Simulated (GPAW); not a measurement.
# TbO2 (Fm-3m) in GPAW: convergence with density grid spacing (A)

Aim: find how far density grid spacing (A) must go before the results for TbO2 settle, at PBE. This setting moves, with any that are tied to it; all else stays.

All numbers are computed with GPAW 26.7.0; they aren't measurements. Logs are shortened: lines on timing, memory, paths and dates and some standing lists are left out, and cuts for length are marked. The log counts tension as positive stress, the text compression.

### Step 1. The structure

Symmetry: Fm-3m, No. 225, cubic system. The conventional cell has a = 5.220 Å, b = 5.220 Å, c = 5.220 Å, α = 90.00°, β = 90.00°, γ = 90.00°. Tb (site symmetry m-3m) is surrounded by 8 O at 2.26 Å. Around O (site symmetry -43m) lie 4 Tb at 2.26 Å.

### Step 2. With density grid spacing (A) 0.24

File run.py:

```python
from ase.dft.bandgap import bandgap
from ase.io import read, write
from ase.units import GPa
from gpaw import GPAW, PW

atoms = read('TbO2.xyz')
atoms.set_initial_magnetic_moments([6.0, 0.0, 0.0])

calc = GPAW(mode=PW(800),
            h=0.24,
            xc='PBE',
            kpts={'size': (7, 7, 7), 'gamma': True},
            occupations={'name': 'fermi-dirac', 'width': 0.05},
            nbands=31,
            convergence={'density': 1e-05, 'energy': 1e-05},
            maxiter=100,
            txt='gpaw.txt')
atoms.calc = calc
energy = atoms.get_potential_energy()
forces = atoms.get_forces()
stress = atoms.get_stress()
calc.write('gs.gpw')
write('result.traj', atoms)
print(f'Energy: {energy:.6f} eV')
print('Forces (eV/A):')
print(forces.round(4))
print('Stress (GPa):', (stress / GPa).round(3))
print('Moments:', calc.get_magnetic_moments().round(3))
print('Fermi level:', round(calc.get_fermi_level(), 4), 'eV')
print(f'Gap: {bandgap(calc)[0]:.4f} eV, direct: {bandgap(calc, direct=True)[0]:.4f} eV')
```

File TbO2.xyz:

```xyz
3
Lattice="0.0000000000 2.6100000000 2.6100000000 2.6100000000 0.0000000000 2.6100000000 2.6100000000 2.6100000000 0.0000000000" Properties=species:S:1:pos:R:3 pbc="T T T"
Tb     0.0000000000      0.0000000000      0.0000000000
O      3.9150000000      3.9150000000      3.9150000000
O      1.3050000000      1.3050000000      1.3050000000
```

Potentials or basis: GPAW PAW data sets (gpaw-data 1.2.1), pw.

Launch:

```console
$ OMP_NUM_THREADS=1 python run.py
```

Wall time 46 s (1 thread of Arm Neoverse V1, shared host); peak memory 0.2 GiB.

Results:

- Free energy: -26.7496 eV
- Pressure: 12.0 GPa
- Band gap on the k mesh: 0.25 eV, indirect (least direct gap 0.33 eV)
- Net moment: 6.98 μB per cell
- Site moments: Tb +6.22; O +0.22 μB

### Step 3. With density grid spacing (A) 0.2

Changes to run.py since step 2:

```diff
@@ -9,3 +9,3 @@
 calc = GPAW(mode=PW(800),
-            h=0.24,
+            h=0.2,
             xc='PBE',
```

TbO2.xyz is that of step 2.

Potentials or basis: GPAW PAW data sets (gpaw-data 1.2.1), pw.

Launch:

```console
$ OMP_NUM_THREADS=1 python run.py
```

It took 54 s on 1 thread of Arm Neoverse V1, shared host; peak memory 0.21 GiB.

What came out:

| Item | Value |
| --- | --- |
| Free energy | -26.7824 eV |
| Pressure | 14.1 GPa |
| Band gap on the k mesh | 0.25 eV, indirect (least direct gap 0.32 eV) |
| Net moment | 6.98 μB per cell |
| Site moments | Tb +6.23; O +0.22 μB |

### Step 4. With density grid spacing (A) 0.17

Changes to run.py since step 3:

```diff
@@ -9,3 +9,3 @@
 calc = GPAW(mode=PW(800),
-            h=0.2,
+            h=0.17,
             xc='PBE',
```

TbO2.xyz is that of step 3.

Launch:

```console
$ OMP_NUM_THREADS=1 python run.py
```

Wall time 84 s (1 thread of Arm Neoverse V1, shared host); peak memory 0.22 GiB.

Results:

```
Free energy            : -26.7671 eV
Pressure               : 13.9 GPa
Band gap on the k mesh : 0.25 eV, indirect (least direct gap 0.32 eV)
Net moment             : 6.98 μB per cell
Site moments           : Tb +6.23; O +0.22 μB
```

### Step 5. With density grid spacing (A) 0.15

Changes to run.py since step 4:

```diff
@@ -9,3 +9,3 @@
 calc = GPAW(mode=PW(800),
-            h=0.17,
+            h=0.15,
             xc='PBE',
```

TbO2.xyz is that of step 4.

Launch:

```console
$ OMP_NUM_THREADS=1 python run.py
```

Wall time 79 s (1 thread of Arm Neoverse V1, shared host); peak memory 0.23 GiB.

Results (log left out):

```
Free energy            : -26.7671 eV
Pressure               : 13.9 GPa
Band gap on the k mesh : 0.25 eV, indirect (least direct gap 0.32 eV)
Net moment             : 6.98 μB per cell
Site moments           : Tb +6.23; O +0.22 μB
```

### Step 6. With density grid spacing (A) 0.13

Changes to run.py since step 5:

```diff
@@ -9,3 +9,3 @@
 calc = GPAW(mode=PW(800),
-            h=0.15,
+            h=0.13,
             xc='PBE',
```

TbO2.xyz is that of step 5.

Potentials or basis: GPAW PAW data sets (gpaw-data 1.2.1), pw.

Launch:

```console
$ OMP_NUM_THREADS=1 python run.py
```

Wall time 2.3 min (1 thread of Arm Neoverse V1, shared host); peak memory 0.27 GiB.

It converged, with:

```
Free energy            : -26.7669 eV
Pressure               : 13.9 GPa
Band gap on the k mesh : 0.25 eV, indirect (least direct gap 0.32 eV)
Net moment             : 6.98 μB per cell
Site moments           : Tb +6.23; O +0.22 μB
```

### Step 7. With density grid spacing (A) 0.11

Changes to run.py since step 6:

```diff
@@ -9,3 +9,3 @@
 calc = GPAW(mode=PW(800),
-            h=0.13,
+            h=0.11,
             xc='PBE',
```

TbO2.xyz is that of step 6.

Launch:

```console
$ OMP_NUM_THREADS=1 python run.py
```

Run time: 3.5 min. Hardware: 1 thread of Arm Neoverse V1, shared host; peak memory 0.33 GiB.

Results (log left out):

```yaml
Free_energy: -26.7668 eV
Pressure: 13.9 GPa
Band_gap_on_the_k_mesh: 0.25 eV, indirect (least direct gap 0.32 eV)
Net_moment: 6.98 μB per cell
Site_moments: Tb +6.23; O +0.22 μB
```

### Step 8. With density grid spacing (A) 0.09

Changes to run.py since step 7:

```diff
@@ -9,3 +9,3 @@
 calc = GPAW(mode=PW(800),
-            h=0.11,
+            h=0.09,
             xc='PBE',
```

TbO2.xyz is that of step 7.

Potentials or basis: GPAW PAW data sets (gpaw-data 1.2.1), pw.

Launch:

```console
$ OMP_NUM_THREADS=1 python run.py
```

gpaw.txt:

```text
__  _  _
 | _ |_)|_||  |
 |__||  | ||/\| - 26.7.0

Input parameters:
  mode=PW(ecut=800.0),
  convergence={'density': 1e-05, 'energy': 1e-05},
  h=0.09,
  kpts=MonkhorstPack(size=(7, 7, 7), gamma=True),
  maxiter=100,
  nbands=31,
  occupations=Occupations(name='fermi-dirac', width=0.05),
  xc=XC(name='PBE')

Diagonalizing LCAO Hamiltonian
Converting LCAO to pw mode

                   O

           O

       Tb

Atoms  # Å, Bohr magnetons
|   | symbol |        x |        y |        z |    initial magnetic moments |
|---|--------|----------|----------|----------|-----------------------------|
| 0 |     Tb | 0.000000 | 0.000000 | 0.000000 | ( 0.0000,  0.0000,  6.0000) |
| 1 |      O | 3.915000 | 3.915000 | 3.915000 | ( 0.0000,  0.0000,  0.0000) |
| 2 |      O | 1.305000 | 1.305000 | 1.305000 | ( 0.0000,  0.0000,  0.0000) |

Unit cell  # Å
| periodic |        x |        y |        z |  lengths |    angles |
|----------|----------|----------|----------|----------|-----------|
|      yes | 0.000000 | 2.610000 | 2.610000 | 3.691097 | 60.000000 |
|      yes | 2.610000 | 0.000000 | 2.610000 | 3.691097 | 60.000000 |
|      yes | 2.610000 | 2.610000 | 0.000000 | 3.691097 | 60.000000 |

Number of symmetries: 48
Symmetry operations  # r_c * U_cc + t_c -> r_c
|    | kind |            matrix            |
|----|------|------------------------------|
|  0 |  σ   |  1, 0, 0,  1, 0,-1,  1,-1, 0 |
|  1 |  C2  |  1, 0, 0,  1,-1, 0,  1, 0,-1 |
|  2 |  E   |  1, 0, 0,  0, 1, 0,  0, 0, 1 |
|  3 |  σ   |  1, 0, 0,  0, 0, 1,  0, 1, 0 |
|  4 |  C4  |  1, 0,-1,  1, 0, 0,  1,-1, 0 |
|  5 |  S6  |  1, 0,-1,  1,-1, 0,  1, 0, 0 |
|  6 |  σ   |  1, 0,-1,  0, 1,-1,  0, 0,-1 |
|  7 |  C3  |  1, 0,-1,  0, 0,-1,  0, 1,-1 |
|  8 |  S6  |  1,-1, 0,  1, 0, 0,  1, 0,-1 |
|  9 |  C4  |  1,-1, 0,  1, 0,-1,  1, 0, 0 |
| 10 |  C3  |  1,-1, 0,  0,-1, 1,  0,-1, 0 |
| 11 |  σ   |  1,-1, 0,  0,-1, 0,  0,-1, 1 |
| 12 |  σ   |  0, 1, 0,  1, 0, 0,  0, 0, 1 |
| 13 |  C4  |  0, 1, 0,  0, 1,-1, -1, 1, 0 |
| 14 |  C3  |  0, 1, 0,  0, 0, 1,  1, 0, 0 |
| 15 |  S6  |  0, 1, 0, -1, 1, 0,  0, 1,-1 |
| 16 |  C2  |  0, 1,-1,  1, 0,-1,  0, 0,-1 |
| 17 |  σ   |  0, 1,-1,  0, 1, 0, -1, 1, 0 |
| 18 |  S4  |  0, 1,-1,  0, 0,-1,  1, 0,-1 |
| 19 |  C4  |  0, 1,-1, -1, 1, 0,  0, 1, 0 |
| 20 |  C3  |  0, 0, 1,  1, 0, 0,  0, 1, 0 |
| 21 |  σ   |  0, 0, 1,  0, 1, 0,  1, 0, 0 |
| 22 |  S6  |  0, 0, 1,  0,-1, 1, -1, 0, 1 |
| 23 |  C4  |  0, 0, 1, -1, 0, 1,  0,-1, 1 |
| 24 |  S4  |  0, 0,-1,  1, 0,-1,  0, 1,-1 |
| 25 |  C3  |  0, 0,-1,  0, 1,-1,  1, 0,-1 |
| 26 |  C2  |  0, 0,-1,  0,-1, 0, -1, 0, 0 |
| 27 |  S6  |  0, 0,-1, -1, 0, 0,  0,-1, 0 |
| 28 |  S4  |  0,-1, 1,  1,-1, 0,  0,-1, 0 |
| 29 |  C4  |  0,-1, 1,  0, 0, 1, -1, 0, 1 |
| 30 |  C2  |  0,-1, 1,  0,-1, 0,  1,-1, 0 |
| 31 |  σ   |  0,-1, 1, -1, 0, 1,  0, 0, 1 |
| 32 |  C3  |  0,-1, 0,  1,-1, 0,  0,-1, 1 |
| 33 |  S6  |  0,-1, 0,  0, 0,-1, -1, 0, 0 |
| 34 |  S4  |  0,-1, 0,  0,-1, 1,  1,-1, 0 |
| 35 |  C2  |  0,-1, 0, -1, 0, 0,  0, 0,-1 |
| 36 |  C2  | -1, 1, 0,  0, 1, 0,  0, 1,-1 |
| 37 |  S6  | -1, 1, 0,  0, 1,-1,  0, 1, 0 |
| 38 |  S4  | -1, 1, 0, -1, 0, 1, -1, 0, 0 |
[... 126 lines left out ...]

occupation numbers:
  Fermi-Dirac:
    width: 0.0500  # eV

poisson solver:
  ecut: 6400.0  # eV

xc functional:
  name: PBE with 2 nearest neighbor stencil

convergence criteria:
- Maximum integral of absolute [dens]ity change: 1e-05 electrons / valence electron
- Maximum [total energy] change in last 3 cyles: 1e-05 eV / valence electron
- Maximum integral of absolute [eigenst]ate change: 4e-08 eV^2 / valence electron
maximum number of iterations: 100

SCF iterations
|iter     | |      energy | eigst |  dens |  magmom |
|---------|-|-------------|-------|-------|---------|
|iter:   1| |  -28.727216 | -0.10 |       |  +5.8265|
|iter:   2| |  -27.640452 | -1.97 | -0.75 |  +5.8851|
|iter:   3| |  -27.468582 | -1.16 | -0.82 |  +6.3285|
|iter:   4| |  -27.854773 | -1.43 | -0.73 |  +6.1006|
|iter:   5| |  -27.794834 | -2.88 | -0.94 |  +6.2279|
|iter:   6| |  -27.041588 | -2.08 | -1.06 |  +6.3878|
|iter:   7| |  -26.758135 | -2.50 | -1.29 |  +6.5361|
|iter:   8| |  -26.748046 | -3.41 | -1.61 |  +6.7132|
|iter:   9| |  -26.808114 | -3.07 | -2.00 |  +6.9618|
|iter:  10| |  -26.764271 | -3.36 | -1.60 |  +6.9282|
|iter:  11| |  -26.764566 | -4.87 | -2.42 |  +6.9782|
|iter:  12| |  -26.764803 | -6.07 | -3.07 |  +6.9826|
|iter:  13| |  -26.764772c| -7.00 | -3.66 |  +6.9835|
|iter:  14| |  -26.764802c| -7.61c| -3.69 |  +6.9836|
|iter:  15| |  -26.764801c| -7.80c| -4.88 |  +6.9836|
|iter:  16| |  -26.764804c| -7.94c| -4.79 |  +6.9836|
|iter:  17| |  -26.764803c| -9.04c| -5.44c|  +6.9836|

Converged in 17 steps
Energy contributions relative to reference atoms: (reference = -322696.951219)

Energy contributions:
  Kinetic:         -86.393727
  Coulomb:          73.144671
  Zero:              3.253479
  External:          0.000000
  Xc:              -16.767306
  Entropy:          -0.003840
  Spinorbit:         0.000000
  ----------------------------
  Free energy:     -26.766723
  Extrapolated:    -26.764803

dipole moment: (-28.923376, -28.923376, -28.923376)  # |e|*Ang

Total magnetic moment: (0.000000, 0.000000, 6.983632)

Local magnetic moments
|        x |        y |        z |
|----------|----------|----------|
| 0.000000 | 0.000000 | 6.225636 |  # Tb   0
| 0.000000 | 0.000000 | 0.221689 |  # O    1
| 0.000000 | 0.000000 | 0.221689 |  # O    2

Fermi level: 8.639
Eigenvalues  # (at kpt = [0.000, 0.000, 0.000])
| band index |      eig [eV] | occ [0-1] |      eig [eV] | occ [0-1] |
|------------|---------------|-----------|---------------|-----------|
|          0 |       -36.412 |     1.000 |       -33.669 |     1.000 |
|        ... |               |           |               |           |
|          8 |         3.834 |     1.000 |         4.414 |     1.000 |
|          9 |         3.935 |     1.000 |         7.680 |     1.000 |
|         10 |         3.935 |     1.000 |         7.680 |     1.000 |
|         11 |         3.935 |     1.000 |         7.680 |     1.000 |
|         12 |         3.978 |     1.000 |         8.961 |     0.002 |
|         13 |         3.978 |     1.000 |         8.961 |     0.002 |
|         14 |         3.978 |     1.000 |         8.961 |     0.002 |
|         15 |         4.263 |     1.000 |         9.261 |     0.000 |
|         16 |         8.231 |     1.000 |         9.960 |     0.000 |
|         17 |         8.231 |     1.000 |         9.960 |     0.000 |
|         18 |         8.231 |     1.000 |         9.960 |     0.000 |
|         19 |        14.202 |     0.000 |        14.868 |     0.000 |
|         20 |        14.202 |     0.000 |        14.868 |     0.000 |
|         21 |        15.173 |     0.000 |        15.485 |     0.000 |
|         22 |        20.386 |     0.000 |        21.436 |     0.000 |
|        ... |               |           |               |           |
|         30 |        34.306 |     0.000 |        34.945 |     0.000 |

Gap: 0.254 eV
Transition (v -> c):
  (s=0, k=15, n=18, [0.43, 0.43, -0.14]) -> (s=1, k=16, n=12, [0.43, 0.43, 0.00])
Direct/indirect transitions are different
Direct gap: 0.324 eV
Transition at: (s=0->1, k=15, n=18, [0.43, 0.43, -0.14])

Forces  # eV/Ang
|        x |        y |       z |
|----------|----------|---------|
|  0.00000 |  0.00000 | 0.00000 |  # Tb   0
| -0.00000 | -0.00000 | 0.00000 |  # O    1
| -0.00000 |  0.00000 | 0.00000 |  # O    2

Stress tensor  # eV/Ang^3
|         x |         y |         z |
|-----------|-----------|-----------|
| -0.086677 |  0.000000 |  0.000000 |
|  0.000000 | -0.086677 |  0.000000 |
|  0.000000 |  0.000000 | -0.086677 |

# Writing to gs.gpw (mode='')
```

stdout:

```text
Energy: -26.764803 eV
Forces (eV/A):
[[ 0.  0.  0.]
 [-0. -0.  0.]
 [-0.  0.  0.]]
Stress (GPa): [-13.887 -13.887 -13.887   0.      0.      0.   ]
Moments: [6.226 0.222 0.222]
Fermi level: 8.6391 eV
Gap: 0.2535 eV, direct: 0.3244 eV
```

Wall time 5.4 min (1 thread of Arm Neoverse V1, shared host); peak memory 0.45 GiB.

Results:

```
Free energy            : -26.7667 eV
Pressure               : 13.9 GPa
Band gap on the k mesh : 0.25 eV, indirect (least direct gap 0.32 eV)
Net moment             : 6.98 μB per cell
Site moments           : Tb +6.23; O +0.22 μB
```

### Step 9. The series at a glance

```
density grid spacing (A)  energy less the tightest run, at zero smearing (meV/atom)  pressure (GPa)  SCF cycles  CPU time (s)  peak memory (GiB)
                    0.24                                                       5.70           12.05          16            46                0.2
                     0.2                                                      -5.23           14.14          17            54               0.21
                    0.17                                                      -0.14           13.90          17            84               0.22
                    0.15                                                      -0.11           13.89          17            79               0.23
                    0.13                                                      -0.05           13.89          17           140               0.27
                    0.11                                                      -0.02           13.89          17           210               0.33
                    0.09                                                       0.00           13.89          17           320               0.45
```

Against the tightest run, the energy stays within 1 meV/atom from 0.17 on; the pressure stays within 0.1 GPa from 0.17 on. The tightest run that finished is the yardstick and may itself not be fully converged.

Caveats: one-centre terms of the f shell are cut off; the magnetic or orbital state may not be the lowest; spin-orbit coupling is left out, which moves the levels of the heavy elements; an odd mesh through Γ misses points on the zone boundary, where band edges often lie; without U or exact exchange the f levels are misplaced, which can shift volumes.
